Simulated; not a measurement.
## Bands of Ni₃Sn

```
Ni Sn
1.0
     0.00000    2.93233    2.93233
     2.93233    0.00000    2.93233
     2.93233    2.93233    0.00000
Ni Sn
3 1
Direct
  0.50000 0.50000 0.50000
  0.25000 0.25000 0.25000
  0.75000 0.75000 0.75000
  0.00000 0.00000 0.00000
```

Atoms are numbered in the order listed.

Structure from Materials Project entry mp-11523 (possibly hypothetical), not relaxed further.

Spin polarisation is left out, and whether a magnetic state lies lower isn't shown here.

No spin–orbit coupling, which matters for the heavy atoms here.

These are results of an electronic-structure code, DFT, PBE, all-electron LAPW, scalar-relativistic, not measurements.

Settings: a Γ-centred 10×10×10 k mesh, Fermi–Dirac smearing of 0.03 eV, basis error target 1 meV/atom, no spin polarisation.

Points in fractions of the reciprocal vectors of this cell: Γ (0, 0, 0), X (0.5, 0, 0.5), U (0.625, 0.25, 0.625), K (0.375, 0.375, 0.75), L (0.5, 0.5, 0.5), W (0.5, 0.25, 0.75). The path joins them by straight lines in the order Γ–X–U–K–Γ–L–W–X; legs that retrace an earlier one aren't tabulated. Energies are in eV from the Fermi level.

(1) Is there a gap?

(2) List the levels between -14 and 6 eV at the symmetry points.

## Answers

(1) none: bands cross the Fermi level, a metal.

(2) 
Γ: -11.41, -3.64 (×3), -3.12 (×2), -2.17 (×3), -0.87 (×3), -0.67 (×2), -0.59 (×2), 3.74, 4.20 (×3), 5.25 (×3)
X: -8.33, -6.35, -3.80, -3.50, -2.74 (×2), -2.40, -2.33 (×2), -1.61 (×2), -1.29, -1.16, -0.80, -0.70, -0.62, -0.40 (×2), -0.37, 3.00, 3.74
U: -8.31, -5.83, -5.22, -3.46, -3.22, -2.56, -2.25, -2.22, -1.99, -1.83, -1.69, -1.37, -0.94, -0.85, -0.55, -0.49, -0.40, -0.24, 0.09, 3.35
K: -8.31, -5.83, -5.22, -3.46, -3.22, -2.56, -2.25, -2.22, -1.99, -1.83, -1.69, -1.37, -0.94, -0.85, -0.55, -0.49, -0.40, -0.24, 0.09, 3.35
L: -9.03, -6.94, -3.70 (×2), -2.62, -2.51 (×2), -2.18 (×2), -1.62 (×2), -1.61, -0.72 (×2), -0.62 (×2), -0.39, 3.33 (×2), 3.61, 4.05 (×2)
W: -8.21, -5.33 (×2), -4.40, -2.92, -2.46 (×2), -2.26, -1.89 (×2), -1.60, -1.32, -0.79, -0.72, -0.68 (×2), -0.37 (×2), -0.30, 5.91

The run behind this (4 atoms in its input) took 82 s (wall time) on one thread (processor not recorded). The program was a development build.
